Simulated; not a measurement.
# LaMg, one cell by several methods

```
La Mg
1.0
     3.97752    0.00000    0.00000
     0.00000    3.97752    0.00000
     0.00000    0.00000    3.97752
La Mg
1 1
Direct
  0.50000 0.50000 0.50000
  0.00000 0.00000 0.00000
```

Atoms are numbered in the order listed.

Structure from Materials Project entry mp-1104 (possibly hypothetical), not relaxed further.

Spin–orbit coupling is left out, though it moves levels of the heavy atoms by tenths of an eV or more.

All numbers are computed: DFT, PBEsol, PAW with the program's default frozen-core files, scalar-relativistic; DFT, PBEsol, all-electron LAPW, scalar-relativistic.

For PAW: a Γ-centred 8×8×8 k mesh, Fermi–Dirac smearing of 0.08 eV, cutoff 420 eV, no spin polarisation; the PAW files were made with PBE, and the program remakes their frozen cores for this functional. LAPW targets a basis error of 0.25 meV/atom. The runs share mesh, smearing and spin set-up. Plane-wave (PAW) pressures include the program's estimate of the Pulay term.

Stress and pressure are positive in compression.

Levels count from the Fermi level.

PAW results:

| quantity | PAW |
| --- | --- |
| pressure (GPa) | -1.61 |
| highest filled level at X (eV) | -2.037 |
| lowest empty level at X (eV) | 0.206 |
| highest filled level at Γ (eV) | -0.551 |
| lowest empty level at Γ (eV) | 1.555 |
| highest filled level at R (eV) | -1.503 |
| lowest empty level at R (eV) | 0.248 |

(1) What does full-potential LAPW give for the same quantities?

## Answers

(1) 
```json
{"quantity": "pressure (GPa)", "LAPW": "-1.61"}
{"quantity": "highest filled level at X (eV)", "LAPW": "-2.037"}
{"quantity": "lowest empty level at X (eV)", "LAPW": "0.205"}
{"quantity": "highest filled level at Γ (eV)", "LAPW": "-0.552"}
{"quantity": "lowest empty level at Γ (eV)", "LAPW": "1.582"}
{"quantity": "highest filled level at R (eV)", "LAPW": "-1.504"}
{"quantity": "lowest empty level at R (eV)", "LAPW": "0.257"}
```

Cost: two timed runs behind this (inputs of 2 atoms) took 15 s of wall time each, on one thread (processor not recorded). Launch command: `dft run input.yaml --threads 1 --pin off --max-ram 2048MiB --backend cpu --events-out ev --progress --plain --runs-dir out`. The program was a development build.
